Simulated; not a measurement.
# SnIr: stress in a strained cell

Aim: deform SnIr (equal xx and yy strain of +2 %) and compute stress, forces and field gradients with LAPW, PAW and all-electron datasets made for the crystal.

Method: DFT PBEsol, scalar-relativistic.

### 1 The structure to begin with

Symmetry: P6_3/mmc, No. 194, hexagonal system. Conventional cell: a = 3.980 Å, b = 3.980 Å, c = 5.630 Å, α = 90.00°, β = 90.00°, γ = 120.00°. Around Sn (site symmetry -6m2) lie 6 Ir at 2.69 Å. Around Ir (site symmetry -3m) lie 6 Sn at 2.69 Å and 2 Ir at 2.81 Å.

As a file:

```xyz
4
Lattice="3.9800 0.0000 0.0000 -1.9900 3.4468 0.0000 0.0000 0.0000 5.6300" Properties=species:S:1:pos:R:3 pbc="T T T"
Sn    0.0000    2.2979    1.4075
Sn    1.9900    1.1489    4.2225
Ir    0.0000    0.0000    0.0000
Ir    0.0000    0.0000    2.8150
```

Atoms are numbered in the order of the input: Sn1, Sn2, Ir3, Ir4.

### 2 After the deformation

Space group P6_3/mmc before, P6_3/mmc after.

### 3 All-electron LAPW

input.yaml reads:

```yaml
crystal:
  lattice:
    - [4.059599511, 0.0, 0.0]
    - [-2.0297997555, 3.5157163057, 0.0]
    - [0.0, 0.0, 5.63]
  atoms:
    - { symbol: Sn, position: [0.3333333333, 0.6666666667, 0.25] }
    - { symbol: Sn, position: [0.6666666667, 0.3333333333, 0.75] }
    - { symbol: Ir, position: [0.0, 0.0, 0.0] }
    - { symbol: Ir, position: [0.0, 0.0, 0.5] }
kpoints:
  mp_grid: { grid: [11, 11, 7] }
  band_path:
    path:
      - [0.0, 0.0, 0.0]
      - [0.5, 0.0, 0.0]
      - [0.3333333333, 0.3333333333, 0.0]
      - [0.0, 0.0, 0.0]
      - [0.0, 0.0, 0.5]
      - [0.5, 0.0, 0.5]
      - [0.3333333333, 0.3333333333, 0.5]
      - [0.0, 0.0, 0.5]
      - [0.5, 0.0, 0.5]
    npoints: 5
scf:
  occupations: { method: fermi_dirac, width: 0.05 }
hamiltonian:
  xc: pbesol
  pseudopotentials: { kind: all_electron, lapw: { basis_error: 0.001 } }
output:
  forces: true
  stress: true
  eigenvalues: true
```

Launch:

```
$ dft run input.yaml --threads 1 --pin off --max-ram 4096MiB --backend cpu --events-out ev --progress --plain --runs-dir out
```

Output:

```text
LAPW: plane waves up to 8.498 Å⁻¹, error target 1.0e-3 eV per atom; small_component_spin mean_spin; Sn in spheres of 1.361 Å, 22 of its electrons in bands, Dirac shells []; Ir in spheres of 1.373 Å, 41 of its electrons in bands, Dirac shells []
Engine: dft
Pseudopotentials: kind: all_electron
Pseudopotential: Sn, LAPW, valence charge 22, Koelling and Harmon's equation, gaussian nucleus
Pseudopotential: Ir, LAPW, valence charge 41, Koelling and Harmon's equation, gaussian nucleus
Functional definition: PBEsol
  exchange = pbesol_x
  correlation = pbesol_c
Crystal: 4 atoms, lattice volume = 80.354 Å³
Basis set: ecut = 275.17389736196117 eV, 867 PW (Γ), exchange–correlation at level 2
Bands: 76, of which v1, the nominal top of the filled ones, is band 63 counted from 1 (62 counted from 0)
Symmetry: 24 space group operations
Space group: P63/mmc (ITA 194), of the structure as read, at distance tolerance 4.3e-5 Å
k-points: 64 of 847
Non-local potential: Sn, projectors of the file, none
Non-local potential: Ir, projectors of the file, none
Initial density: superposition of atomic densities (chi_scale 0.1, normalization cell, long waves kept (reshape's long-wave potential 0.00 eV rms))
Initial wavefunctions: plane waves of lowest kinetic energy (no species holds an atomic orbital)
Functional: x = pbesol(κ = 0.804, μ = 0.12345679012345678), c = pbesol(β = 0.046)
iter 1 solved again at ethr=2.25e-3 eV; its pass at ethr=1.00e-1 eV (dr2=2.83e0 eV) is discarded
SCF iter   1: F=—  HF=-1305811.270949 eV  |F-HF|=—  |Δ(HF+E_count)|=         —  Δρ=3.87e-2  dr2=2.83e0  ethr=2.25e-3  ⟨swp⟩=2.0  Hψ=30848  notcnv=0
preconditioner: auto → LDOS  [metal: Δε(μ)=0.013 eV  Ē_g=17.816 eV  σ=0.050 eV  W_gap=0.06  n_scr=34 (ndim 8)  ℏωp=28.1 eV  f_vac=0.046  D(μ)=1.61/eV (n_scr^D=8)  β→1.0]
SCF iter   2: F=—  HF=-1305810.752198 eV  |F-HF|=—  |Δ(HF+E_count)|=   5.19e-1  Δρ=2.24e-2  dr2=8.68e-1  ethr=2.25e-3  ⟨swp⟩=3.0  Hψ=15169  notcnv=0
iter 3 solved again at ethr=1.96e-5 eV; its pass at ethr=6.89e-4 eV (dr2=2.47e-2 eV) is discarded
SCF iter   3: F=—  HF=-1305810.271190 eV  |F-HF|=—  |Δ(HF+E_count)|=   4.81e-1  Δρ=3.80e-3  dr2=2.47e-2  ethr=1.96e-5  ⟨swp⟩=2.0  Hψ=24046  notcnv=0
SCF iter   4: F=—  HF=-1305810.256363 eV  |F-HF|=—  |Δ(HF+E_count)|=         —  Δρ=6.64e-4  dr2=2.83e-4  ethr=1.96e-5  ⟨swp⟩=2.0  Hψ=13909  notcnv=0
the basis was enlarged: its passes take 618.1 KiB over the memory plan, 1 of 1 planned eigensolver slots
SCF iter   5: F=—  HF=-1305810.254815 eV  |F-HF|=—  |Δ(HF+E_count)|=   1.55e-3  Δρ=3.15e-4  dr2=3.58e-5  ethr=2.25e-7  ⟨swp⟩=2.2  Hψ=13925  notcnv=0
SCF iter   6: F=—  HF=-1305810.254837 eV  |F-HF|=—  |Δ(HF+E_count)|=   2.21e-5  Δρ=9.05e-5  dr2=3.40e-6  ethr=2.84e-8  ⟨swp⟩=2.0  Hψ=13909  notcnv=0
SCF iter   7: F=—  HF=-1305810.254836 eV  |F-HF|=—  |Δ(HF+E_count)|=   1.12e-6  Δρ=2.69e-5  dr2=3.17e-7  ethr=2.70e-9  ⟨swp⟩=2.0  Hψ=13910  notcnv=0
SCF iter   8: F=-1305810.254836 eV  HF=-1305810.254836 eV  |F-HF|=4.42e-9  |Δ(HF+E_count)|=   2.45e-7  Δρ=3.75e-6  dr2=6.41e-9  ethr=2.52e-10  ⟨swp⟩=3.0  Hψ=14047  notcnv=0
SCF 1 converged in 8 iterations: F = -1305810.254836 eV  dr2 = 6.41e-9
NSCF: frozen V_eff on 41 k-points
SCF converged after 8 iterations
Free energy (F): -1305810.254836 eV
Harris-Foulkes:  -1305810.254836 eV  (|F-HF|=4.42e-9)
Internal energy: -1305810.241397 eV  (E = F + TS)
E sigma→0 (E₀):  -1305810.248117 eV
Entropy (-TS):   -0.013439 eV (-3.360 meV/atom)
Fermi energy:    19.617848 eV
--- Per-component energies (eV) ---
  E_band       = -7744.341160
  E_kinetic    = 1450611.794331
  E_xc         = -27522.198079
  E_electrostatic = -2728899.837649  (all electrons and nuclei)
  E_smearing   = -0.013439  (= −TS)
  E_closure    = 0.000000  (closes the sum)
  E_atoms      = -1305780.670163  (free atoms, spherical and without spin; not in F)
  Σ components = -1305810.254836   (vs F -1305810.254836, Δ=0.00e0)
  Basis errors (estimates in eV, not in F): energy 3.5e-4 per atom: plane waves 3.1e-4 (1.7e-4 summed), levels above the bands 5.2e-99, relativity 3.9e-8, radial functions 4.5e-5, core shells 2.9e-7; eigenvalues (radial functions only) 1.4e-6; not estimated: angular momenta, meshes, grids; target (lapw.basis_error) 1.0e-3; muffin-tin radii Sn 1.361 Å, Ir 1.373 Å
--- Forces (eV/Å), atoms counted from 1 ---
  atom   1  Sn     0.00000000    -0.00000000    -0.00000000
  atom   2  Sn     0.00000000     0.00000000     0.00000000
  atom   3  Ir     0.00000000     0.00000000    -0.00000000
  atom   4  Ir     0.00000000     0.00000000     0.00000000
  max |Σ_I F_I| component: 4.63e-18 eV/Å
--- Stress (GPa, compression-positive) ---
       -6.986498      -0.000000       0.000000
       -0.000000      -6.986498      -0.000000
        0.000000      -0.000000      -6.722274
  P = ⅓ Tr σ = -6.8984 GPa (-68.984 kbar)
--- Band table (eV; the first three rows and the last of 64) ---
  k-point 0: bands = ["-264.2303", "-264.2303", "-264.2303", "-264.2303", "-264.2233", "-264.2233", "-264.1787", "-264.1787", "-264.1787", "-264.1787", "-109.1213", "-109.1213", "-71.7269", "-71.7135", "-64.9839", "-64.9833", "-64.9468", "-64.9468", "-64.9466", "-64.9466", "-36.1326", "-36.1300", "-36.1015", "-36.1015", "-36.0999", "-36.0999", "-36.0840", "-36.0840", "-36.0718", "-36.0718", "-36.0711", "-36.0711", "-36.0577", "-36.0560", "-28.8265", "-28.5962", "-28.5962", "-28.5674", "-28.5674", "-28.5333", "-1.3789", "-1.3789", "-1.3140", "-1.3140", "-1.3134", "-1.3069", "-1.2920", "-1.2920", "-1.2881", "-1.2881", "8.8778", "13.4731", "14.0603", "15.5633", "15.5705", "15.5705", "17.0010", "17.0010", "17.8510", "17.8510", "19.2819", "19.2819", "22.2881", "22.2881", "22.3650", "24.2566", "24.6698", "26.3982", "26.3982", "26.9835", "26.9835", "27.0075", "29.2496", "29.5692", "29.5692", "30.5813"]
  k-point 1: bands = ["-264.2303", "-264.2303", "-264.2303", "-264.2303", "-264.2233", "-264.2233", "-264.1787", "-264.1787", "-264.1787", "-264.1787", "-109.1213", "-109.1213", "-71.7263", "-71.7141", "-64.9838", "-64.9833", "-64.9468", "-64.9468", "-64.9466", "-64.9466", "-36.1325", "-36.1301", "-36.1014", "-36.1014", "-36.1000", "-36.1000", "-36.0840", "-36.0840", "-36.0718", "-36.0718", "-36.0712", "-36.0712", "-36.0576", "-36.0561", "-28.8123", "-28.5948", "-28.5948", "-28.5688", "-28.5688", "-28.5480", "-1.3749", "-1.3749", "-1.3144", "-1.3144", "-1.3129", "-1.3070", "-1.2927", "-1.2927", "-1.2912", "-1.2912", "8.9905", "12.5518", "15.0313", "15.6586", "15.6586", "15.6977", "17.0713", "17.0713", "17.7093", "17.7093", "19.0335", "19.0335", "21.8997", "22.6465", "22.6465", "24.0546", "24.5828", "26.2808", "26.2808", "27.0909", "27.0909", "27.3413", "29.0745", "29.3280", "29.3280", "29.6045"]
  k-point 2: bands = ["-264.2303", "-264.2303", "-264.2303", "-264.2303", "-264.2233", "-264.2233", "-264.1787", "-264.1787", "-264.1787", "-264.1787", "-109.1213", "-109.1213", "-71.7244", "-71.7160", "-64.9837", "-64.9834", "-64.9467", "-64.9467", "-64.9466", "-64.9466", "-36.1321", "-36.1305", "-36.1012", "-36.1012", "-36.1002", "-36.1002", "-36.0840", "-36.0840", "-36.0717", "-36.0717", "-36.0713", "-36.0713", "-36.0574", "-36.0563", "-28.7722", "-28.5908", "-28.5908", "-28.5893", "-28.5728", "-28.5728", "-1.3637", "-1.3637", "-1.3183", "-1.3183", "-1.3117", "-1.3076", "-1.2970", "-1.2970", "-1.2945", "-1.2945", "9.3240", "11.5061", "15.9160", "15.9160", "16.0687", "16.1242", "17.2773", "17.2773", "17.3267", "17.3267", "18.5339", "18.5339", "21.1379", "22.8498", "23.4560", "23.4560", "25.2035", "25.9061", "25.9061", "27.3776", "27.3776", "27.6501", "28.4314", "28.7877", "28.7977", "28.7977"]
  k-point 63: bands = ["-264.2303", "-264.2303", "-264.2303", "-264.2303", "-264.2233", "-264.2233", "-264.1787", "-264.1787", "-264.1787", "-264.1787", "-109.1213", "-109.1213", "-71.7217", "-71.7186", "-64.9836", "-64.9836", "-64.9467", "-64.9467", "-64.9467", "-64.9467", "-36.1316", "-36.1310", "-36.1009", "-36.1009", "-36.1006", "-36.1006", "-36.0841", "-36.0841", "-36.0715", "-36.0715", "-36.0714", "-36.0714", "-36.0570", "-36.0566", "-28.7131", "-28.6482", "-28.5888", "-28.5879", "-28.5822", "-28.5814", "-1.3542", "-1.3502", "-1.3487", "-1.3268", "-1.2956", "-1.2904", "-1.2853", "-1.2837", "-1.2749", "-1.2745", "12.1778", "12.1888", "14.8618", "15.2660", "15.5364", "16.0783", "16.8319", "16.8369", "17.6249", "17.9419", "17.9939", "18.1499", "19.4070", "19.6727", "20.0646", "20.4918", "25.9556", "26.0995", "27.3336", "27.7158", "28.2601", "28.9693", "30.0293", "30.3425", "31.1230", "31.1737"]
```

Run time: 2 min. Hardware: 1 thread of Arm Neoverse V2, shared host; peak memory 0.92 GiB.

In short: pressure -6.90 GPa; no gap.

### 4 PAW with frozen cores

input.yaml reads:

```yaml
crystal:
  lattice:
    - [4.059599511, 0.0, 0.0]
    - [-2.0297997555, 3.5157163057, 0.0]
    - [0.0, 0.0, 5.63]
  atoms:
    - { symbol: Sn, position: [0.3333333333, 0.6666666667, 0.25] }
    - { symbol: Sn, position: [0.6666666667, 0.3333333333, 0.75] }
    - { symbol: Ir, position: [0.0, 0.0, 0.0] }
    - { symbol: Ir, position: [0.0, 0.0, 0.5] }
kpoints:
  mp_grid: { grid: [11, 11, 7] }
scf:
  occupations: { method: fermi_dirac, width: 0.05 }
hamiltonian:
  xc: pbesol
  pseudopotentials: { kind: paw }
output:
  forces: true
  stress: true
  eigenvalues: true
  efg: { contact_densities: true }
```

Launch:

```
$ dft run input.yaml --threads 1 --pin off --max-ram 4096MiB --backend cpu --events-out ev --progress --plain --runs-dir out
```

Output:

```text
Sn, Ir: output.efg is read without spin–orbit coupling, which moves field gradients at and beside such atoms by some per cent and up to a factor of two; PAW files take it under magnetization.noncollinear and magnetization.spin_orbit
[... 1 set-up line as earlier in the session ...]
Pseudopotentials: kind: paw
Pseudopotential: Sn, paw, valence charge 14, recommended cutoff 420 eV (normal)
Pseudopotential: Ir, paw, valence charge 17, recommended cutoff 420 eV (normal)
[... 3 set-up lines as earlier in the session ...]
Crystal: 4 atoms, lattice volume = 80.354 Å³
Basis set: ecut = 420 eV, 1579 PW (Γ), exchange–correlation on 60×60×80 points (8 copies of the dense FFT grid, shifted against one another)
Bands: 38, of which v1, the nominal top of the filled ones, is band 31 counted from 1 (30 counted from 0)
[... 2 set-up lines as earlier in the session ...]
k-points: 64 of 847
Non-local potential: Sn, projectors of the file, l = 0: 2, l = 1: 2, l = 2: 2, l = 3: 2
Non-local potential: Ir, projectors of the file, l = 0: 3, l = 1: 2, l = 2: 2, l = 3: 1
PAW form: soft (Blöchl's): semilocal exchange-correlation on the pseudo side does not see the compensation charge
PAW frozen core: Sn, regenerated for the run's functional, and the local potential with it (the file was generated under x = pbe(κ = 0.804, μ = 0.2195149727645171), c = pbe(β = 0.06672455060314922))
PAW frozen core: Ir, regenerated for the run's functional, and the local potential with it (the file was generated under x = pbe(κ = 0.804, μ = 0.2195149727645171), c = pbe(β = 0.06672455060314922))
PAW one-centre angular grid: Sn, 590 points (default); XC on 64 Gauss nodes
PAW one-centre angular grid: Ir, 590 points (default); XC on 64 Gauss nodes
Initial density: superposition of atomic densities (neutral atoms: chi_scale 0, normalization atom), corrected by the library's trained network
Initial wavefunctions: pseudopotential atomic-orbital guess
[... 1 set-up line as earlier in the session ...]
SCF iter   1: F=—  HF=-35498.380347 eV  |F-HF|=—  |Δ(HF+E_count)|=         —  Δρ=4.91e-3  dr2=1.70e-2  ethr=1.77e-3  ⟨swp⟩=6.5  Hψ=9755  notcnv=0  defer=6
preconditioner: auto → Kerker (q_TF=auto, 2.613 Å⁻¹)  [metal: Δε(μ)=0.045 eV  Ē_g=15.118 eV  σ=0.050 eV  W_gap=0.22  n_scr=22 (ndim 8)  ℏωp=28.1 eV  f_vac=0.007  D(μ)=1.61/eV (n_scr^D=8)]
SCF iter   2: F=—  HF=-35498.376589 eV  |F-HF|=—  |Δ(HF+E_count)|=   3.76e-3  Δρ=2.58e-3  dr2=5.28e-3  ethr=2.75e-5  ⟨swp⟩=2.5  Hψ=4306  notcnv=0  defer=42
SCF iter   3: F=—  HF=-35498.375444 eV  |F-HF|=—  |Δ(HF+E_count)|=   1.14e-3  Δρ=4.15e-4  dr2=1.88e-4  ethr=8.51e-6  ⟨swp⟩=2.8  Hψ=3786  notcnv=0  defer=42
SCF iter   4: F=—  HF=-35498.375427 eV  |F-HF|=—  |Δ(HF+E_count)|=   1.75e-5  Δρ=1.37e-4  dr2=2.73e-5  ethr=3.04e-7  ⟨swp⟩=1.5  Hψ=2580  notcnv=0  defer=42
SCF iter   5: F=—  HF=-35498.375420 eV  |F-HF|=—  |Δ(HF+E_count)|=   6.45e-6  Δρ=4.51e-5  dr2=2.12e-6  ethr=4.40e-8  ⟨swp⟩=2.0  Hψ=2724  notcnv=0  defer=42
SCF iter   6: F=—  HF=-35498.375421 eV  |F-HF|=—  |Δ(HF+E_count)|=   4.79e-7  Δρ=1.08e-5  dr2=1.20e-7  ethr=3.42e-9  ⟨swp⟩=2.0  Hψ=2696  notcnv=0  defer=42
SCF iter   7: F=-35498.375421 eV  HF=-35498.375421 eV  |F-HF|=3.37e-9  |Δ(HF+E_count)|=   1.30e-8  Δρ=2.39e-6  dr2=6.34e-9  ethr=1.61e-10  ⟨swp⟩=8.2  Hψ=9033  notcnv=0
SCF 1 converged in 7 iterations: F = -35498.375421 eV  dr2 = 6.34e-9
SCF converged after 7 iterations
Free energy (F): -35498.375421 eV
Harris-Foulkes:  -35498.375421 eV  (|F-HF|=3.37e-9)
Internal energy: -35498.361978 eV  (E = F + TS)
E sigma→0 (E₀):  -35498.368699 eV
Entropy (-TS):   -0.013442 eV (-3.361 meV/atom)
Fermi energy:    15.445165 eV
--- Per-component energies (eV) ---
  E_band       = -492.330178
  E_kinetic    = 1624.939198
  E_local      = -4656.509497  (includes V_loc(G=0)·N_el)
  E_nonlocal   = 95.287521
  E_hartree    = 2213.393498
  E_xc         = -1289.193634
  E_vxc        = -790.918318  (∫ρ·V_xc dr)
  E_paw        = -26316.273943  (= ΣΔE_a)
  E_vpaw       = -1191.919568  (= ΣTr[D̂ρ^β])
  E_aug_tail   = 0.000117  (compensation charges beyond the density's cutoff)
  E_ewald      = -7171.105488
  E_core_change = 1.100249  (= ΣΔE_core)
  E_smearing   = -0.013442  (= −TS)
  E_closure    = 0.000000  (closes the sum)
  Σ components = -35498.375421   (vs F -35498.375421, Δ=0.00e0)
--- Forces (eV/Å), atoms counted from 1 ---
  atom   1  Sn     0.00000000    -0.00000000    -0.00000000
  atom   2  Sn    -0.00000000     0.00000000     0.00000000
  atom   3  Ir     0.00000000     0.00000000     0.00000000
  atom   4  Ir    -0.00000000    -0.00000000     0.00000000
  max |Σ_I F_I| component: 5.26e-31 eV/Å
--- Stress (GPa, compression-positive) ---
       -6.954628      -0.000000       0.000000
        0.000000      -6.954628       0.000000
        0.000000       0.000000      -6.699233
  P = ⅓ Tr σ = -6.8695 GPa (-68.695 kbar)
--- PAW observables at the nuclei: V_zz in 10²¹ V/m², potentials from the cell's mean, atoms counted from 1 ---
  atom   1  Sn V_zz =    +6.821741   η = 0.0000   by run symmetry: allowed
            electrostatic potential = -8180.860430 V   contact ρ = 1234555.723793 e/Å³
  atom   2  Sn V_zz =    +6.821741   η = 0.0000   by run symmetry: allowed
            electrostatic potential = -8180.860430 V   contact ρ = 1234555.723793 e/Å³
  atom   3  Ir V_zz =   -29.730204   η = 0.0000   by run symmetry: allowed
            electrostatic potential = -15787.426379 V   contact ρ = 11152057.371895 e/Å³
  atom   4  Ir V_zz =   -29.730204   η = 0.0000   by run symmetry: allowed
            electrostatic potential = -15787.426379 V   contact ρ = 11152057.371895 e/Å³
--- Band table (eV; the first three rows and the last of 64) ---
  k-point 0: bands = ["-75.8896", "-75.8761", "-32.9980", "-32.7635", "-32.7635", "-32.7346", "-32.7346", "-32.7042", "-5.5518", "-5.5518", "-5.4878", "-5.4824", "-5.4824", "-5.4813", "-5.4612", "-5.4612", "-5.4605", "-5.4605", "4.7022", "9.2988", "9.8855", "11.3884", "11.3967", "11.3967", "12.8284", "12.8284", "13.6785", "13.6785", "15.1093", "15.1093", "18.1152", "18.1152", "18.1925", "20.0829", "20.4949", "22.2275", "22.2275", "22.8113"]
  k-point 1: bands = ["-75.8889", "-75.8767", "-32.9837", "-32.7620", "-32.7620", "-32.7360", "-32.7360", "-32.7190", "-5.5478", "-5.5478", "-5.4874", "-5.4833", "-5.4833", "-5.4815", "-5.4638", "-5.4638", "-5.4612", "-5.4612", "4.8149", "8.3772", "10.8568", "11.4848", "11.4848", "11.5229", "12.8987", "12.8987", "13.5367", "13.5367", "14.8610", "14.8610", "17.7266", "18.4738", "18.4738", "19.8796", "20.4095", "22.1100", "22.1100", "22.9188"]
  k-point 2: bands = ["-75.8871", "-75.8786", "-32.9435", "-32.7604", "-32.7580", "-32.7580", "-32.7400", "-32.7400", "-5.5366", "-5.5366", "-5.4889", "-5.4889", "-5.4861", "-5.4820", "-5.4679", "-5.4679", "-5.4631", "-5.4631", "5.1485", "7.3313", "11.7423", "11.7423", "11.8940", "11.9498", "13.1047", "13.1047", "13.1537", "13.1537", "14.3613", "14.3613", "16.9640", "18.6746", "19.2838", "19.2838", "21.0305", "21.7351", "21.7351", "23.2057"]
  k-point 63: bands = ["-75.8843", "-75.8813", "-32.8844", "-32.8193", "-32.7561", "-32.7552", "-32.7494", "-32.7486", "-5.5275", "-5.5235", "-5.5219", "-5.4999", "-5.4651", "-5.4592", "-5.4544", "-5.4539", "-5.4482", "-5.4462", "8.0036", "8.0145", "10.6874", "11.0925", "11.3627", "11.9040", "12.6582", "12.6631", "13.4509", "13.7697", "13.8218", "13.9763", "15.2345", "15.5001", "15.8925", "16.3196", "21.7830", "21.9266", "23.1606", "23.5426"]
```

Run time: 10 s. Hardware: 1 thread of Arm Neoverse V2, shared host; peak memory 0.5 GiB.

Read from it: pressure -6.87 GPa; no gap; Vzz Sn1 6.82 (η = 0.00), Ir3 -29.73 (η = 0.00) (10²¹ V/m²).

(Continued in part 2 of 2.)
